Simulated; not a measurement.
**NiPt: the effect of functional**

The system is NiPt.

```
Pt Ni
1.0
     1.34452    0.77626    4.20126
    -1.34452    0.77626    4.20126
     0.00000   -1.55251    4.20126
Pt Ni
1 1
Direct
  0.50000 0.50000 0.50000
  0.00000 0.00000 0.00000
```

The cell comes from a database or a generator and needn't be the stable form of this composition.

The cell isn't the ideal one: volume scaled by 0.98.

Alike in all runs:

| Item | Value |
| --- | --- |
| Program | unnamed code |
| Task | single point |
| Potentials or basis | all-electron LAPW, scalar-relativistic |
| Cutoff | 294 eV (chosen from the basis error) |
| Basis error allowed | 0.001 eV/atom |
| k mesh | 11 × 11 × 11 |
| Occupations | fermi-dirac, width 0.05 eV |
| Spin | collinear spin, ferromagnetic start |
| Starting moments | [0.0, 1.0] μB |

Problem. One run gave: pressure -9.0 GPa; moment 0.99 μB. Which functional did it use?
A. LDA
B. r2SCAN
C. PBEsol

Solution. A.

| functional | pressure (GPa) | moment (μB) |
| --- | --- | --- |
| LDA | -9.0 | 0.99 |
| PBEsol | -2.7 | 1.02 |
| r2SCAN | 4.5 | 1.11 |

Wall times with 2 atoms in the input: LDA single point, 57 s on 2 threads of Arm Neoverse V2; PBEsol single point, 82 s on 2 threads of Arm Neoverse V1; r2SCAN single point, 95 s on 2 threads of Arm Neoverse V2. This isn't a like-for-like benchmark. The hosts were shared with other jobs. The program was a development build.
